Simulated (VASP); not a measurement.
Write the native input for VASP 6.6.1 that does the following.

```yaml
Task: Born charges and dielectric tensor
Functional: PBE
Potentials_or_basis: VASP PAW PBE potentials, release 64 (Hf_pv, S)
Cutoff: 520 eV
k_mesh: 8 × 8 × 5
Occupations: fermi-dirac, width 0.05 eV
Spin: no spin polarisation
Further_INCAR_settings: ALGO = Normal; EDIFF = 1e-08; IBRION = 8
```

The structure of HfS2 lies in POSCAR:

```
HfS2
1.0
    3.6396641800      0.0000000000      0.0000000000
   -1.8198320900      3.1520416411      0.0000000000
    0.0000000000      0.0000000000      6.0555624700
Hf S
1 2
Direct
    0.0000000000      0.0000000000      0.0000000000
    0.3333333333      0.6666666667      0.2360479500
    0.6666666667      0.3333333333      0.7639520500
```

The cell is a database's computed one.

The input as run:

INCAR

```
SYSTEM = HfS2
  PREC = Accurate
  ENCUT = 520
  EDIFF = 1E-8
  ISMEAR = -1
  SIGMA = 0.05
  LREAL = .False.
  LASPH = .True.
  NELM = 100
  ALGO = Normal
  ISIF = 2
  LWAVE = .False.
  LCHARG = .False.
  GGA = PE
  LEPSILON = .True.
  IBRION = 8
```

KPOINTS

```
Automatic mesh
0
Gamma
  8 8 5
  0 0 0
```

Potentials or basis: VASP PAW PBE potentials, release 64 (Hf_pv, S).

Launch:

```console
$ cat potpaw_PBE.64/Hf_pv/POTCAR potpaw_PBE.64/S/POTCAR > POTCAR
$ mpirun -np 1 vasp_std > vasp.out
```

Results of the run:

```
Band gap on the k mesh                                  : 1.22 eV, indirect (least direct gap 1.93 eV)
Electronic dielectric tensor (diagonal)                 : 10.21, 10.21, 4.54
Born charges (mean of the diagonal)                     : Hf +5.17; S -2.59 e
Highest phonon frequency at Γ, LO-TO splitting left out : 322 cm⁻¹
```

Caveat: spin-orbit coupling is left out, which moves the levels of the heavy elements; an odd mesh through Γ misses points on the zone boundary, where band edges often lie.

It took 20 min on 1 thread of Intel(R) Xeon(R) Platinum 8559C (Emerald Rapids), on a shared host, peak memory 0.51 GiB.
